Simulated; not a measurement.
Li2Se:

```xyz
3
Lattice="0.0000 3.0025 3.0025 3.0025 0.0000 3.0025 3.0025 3.0025 0.0000" Properties=species:S:1:pos:R:3 pbc="T T T"
Se    0.0000    0.0000    0.0000
Li    4.5038    4.5038    4.5038
Li    1.5012    1.5012    1.5012
```

Base run:

| Property | Result |
| --- | --- |
| Program | unnamed code |
| Functional | PBEsol |
| Potentials or basis | all-electron LAPW, scalar-relativistic |
| Cutoff | 151 eV |
| Density cutoff | 602 eV |
| Basis error allowed | 0.002 eV/atom |
| k mesh | 8 × 8 × 8 |
| Occupations | fermi-dirac, width 0.05 eV |
| Spin | no spin polarisation |

Its results: band gap on the k mesh 2.84 eV, indirect (least direct gap 3.23 eV); pressure -1.0 GPa.

Question: The run is repeated on the same cell with these changes: functional from PBEsol to PBE. What comes out?

Answer: Band gap on the k mesh 2.98 eV, indirect (least direct gap 3.38 eV); pressure 0.0 GPa.

PBE binds less tightly than PBEsol, so the same cell stands under more pressure.

Not every run made on this cell is shown here.

Wall times with 3 atoms in the input: PBEsol band structure, 2.8 s; PBE band structure, 3.2 s. They ran on 2 threads of Intel Xeon Platinum 8375C (Ice Lake). Each time covers all that its run computed. The hosts were shared with other jobs. The program was a development build.
